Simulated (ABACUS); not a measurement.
Crystal: TiGa.

```
Ga Ti
1.0
     2.79596    0.00000    0.00000
     0.00000    2.79596    0.00000
     0.00000    0.00000    3.95289
Ga Ti
1 1
Direct
  0.00000 0.00000 0.00000
  0.50000 0.50000 0.50000
```

The cell comes from a database or a generator and needn't be the stable form of this composition.

* Program: ABACUS 3.10.1
* Task: single point
* Functional: PBE
* Potentials or basis: PseudoDojo NC SR 0.4.1 PBE standard
* Cutoff: 1143 eV
* Density cutoff: 4572 eV
* Basis: plane waves
* k mesh: 9 × 9 × 7
* Occupations: fermi-dirac, width 0.05 eV
* Spin: no spin polarisation

On this cell: pressure 2.5 GPa; largest force under 0.003 eV/Å; band gap on the k mesh none (metal or under the smearing width).

The same run follows on a disturbed copy (atoms moved at random, drawn with an rms of 0.05 Å):

```
Ga Ti
1.0
     2.79596    0.00000    0.00000
     0.00000    2.79596    0.00000
     0.00000    0.00000    3.95289
Ga Ti
1 1
Cartesian
  -0.0161 0.0181 -0.0071
  1.3989 1.4434 1.9938
```

What does the disturbed cell give?

The energy (extrapolated to zero smearing) moves by +2.2 meV/atom; pressure 2.5 GPa; largest force 0.224 eV/Å; band gap on the k mesh none (metal or under the smearing width).

Forces on the atoms (eV/Å):
```
Ga   0.069  0.112  0.181
Ti  -0.069 -0.112 -0.181
```

Stress tensor (GPa, compression positive):
```
2.52 0.01 0.04
0.01 2.51 0.06
0.04 0.06 2.60
```

Timing: of two timed runs behind this (PBE single point; inputs of 2 atoms), the shorter needed 4.8 s of wall time and the longer 22 s, on 4 MPI ranks of Intel Xeon Platinum 8559C (Emerald Rapids). Launch command: `OMP_NUM_THREADS=1 mpirun -np 4 abacus > log`. The hosts were shared with other jobs, which can slow a run.
